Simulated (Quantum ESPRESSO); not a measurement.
Crystal: GaHO2.

```
CELL_PARAMETERS angstrom
2.96465 0.00000 0.00000
0.00000 4.33356 0.00000
0.00000 0.00000 4.90007
ATOMIC_POSITIONS crystal
Ga 0.00000 0.77525 0.00125
Ga 0.50000 0.22475 0.50125
O 0.50000 0.00880 0.85026
O 0.00000 0.99120 0.35026
O 0.50000 0.49504 0.14305
O 0.00000 0.50496 0.64305
H 0.00000 0.69493 0.51875
H 0.50000 0.30507 0.01875
```

The cell comes from a database or a generator and needn't be the stable form of this composition.

Base run:

- Program: Quantum ESPRESSO 7.5
- Functional: PBE
- Potentials or basis: PseudoDojo 0.4 FR PBE standard
- Cutoff: 1143 eV
- Density cutoff: 4572 eV
- k mesh: 4 × 4 × 4, shifted
- Occupations: fermi-dirac, width 0.05 eV
- Spin: spin-orbit coupling, no magnetisation

Its results: pressure 7.2 GPa; largest force 0.122 eV/Å; electronic dielectric tensor (diagonal) 3.79, 3.95, 3.93.

The run is repeated on the same cell with these changes: functional from PBE to PBEsol; potentials or basis from PseudoDojo 0.4 FR PBE standard to PseudoDojo 0.4 FR PBEsol standard. What comes out?

Pressure 0.7 GPa; largest force 0.373 eV/Å; electronic dielectric tensor (diagonal) 3.84, 4.00, 3.98.

Caveats: the cell is more than 3 GPa from zero pressure, which shifts response properties (some runs).

Of two timed runs behind this (inputs of 8 atoms), the shorter needed 12 min of wall time and the longer 31 min, on one thread of AMD EPYC 9R45 (Zen 5) or Arm Neoverse V2. The hosts were shared, so the times are rough.
